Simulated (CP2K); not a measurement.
## NaTiO2 in CP2K: the effect of functional

NaTiO2:

```xyz
4
Lattice="5.6724 0.0000 0.0000 4.8721 2.9050 0.0000 4.8721 1.3422 2.5763" Properties=species:S:1:pos:R:3 pbc="T T T"
Ti    7.7083    2.1236    1.2881
Na    0.0000    0.0000    0.0000
O     3.6413    1.0032    0.6085
O    11.7752    3.2440    1.9678
```

The cell comes from a database or a generator and needn't be the stable form of this composition.

Alike in all runs:

```yaml
Program: CP2K 2026.2
Potentials_or_basis: POTENTIAL_UZH Ti GTH-PBE-q12, Na GTH-PBE-q9, O GTH-PBE-q6; TZVP-MOLOPT-PBE-GTH basis
Density_cutoff: 19048 eV
k_mesh: 10 × 10 × 10
Occupations: fermi-dirac, width 0.05 eV
Spin: no spin polarisation
```

```csv
functional,pressure (GPa),largest force (eV/Å)
LDA,-7.1,0.05
PBEsol,-2.3,0.05
PW91,?,?
HLE16,-19.3,1.53
vdW-DF2,9.0,0.59
r2SCAN,-1.4,0.10
```

Question: What does the run with functional PW91 give?

Answer: Pressure 2.5 GPa; largest force 0.21 eV/Å.

Caveats: the potentials were made for another functional, which shifts forces and pressure; the basis of atomic orbitals isn't converged, which shifts pressures, moduli and gaps; an odd number of electrons without spin polarisation forces a metal; a magnetic or distorted state may lie lower; the potentials were made for a functional far from this one (some runs).

Runs at the PBE level aren't shown here.

Wall-clock times with 4 atoms in the input: LDA band structure, 6.4 min; PBEsol band structure, 6.7 min; vdW-DF2 single point, 7 min; PW91 single point, 7.1 min; HLE16 single point, 10 min; r2SCAN band structure, 14 min. They ran on one thread of Arm Neoverse V1. Each time covers all that its run computed. The hosts were shared with other jobs, which can slow a run.
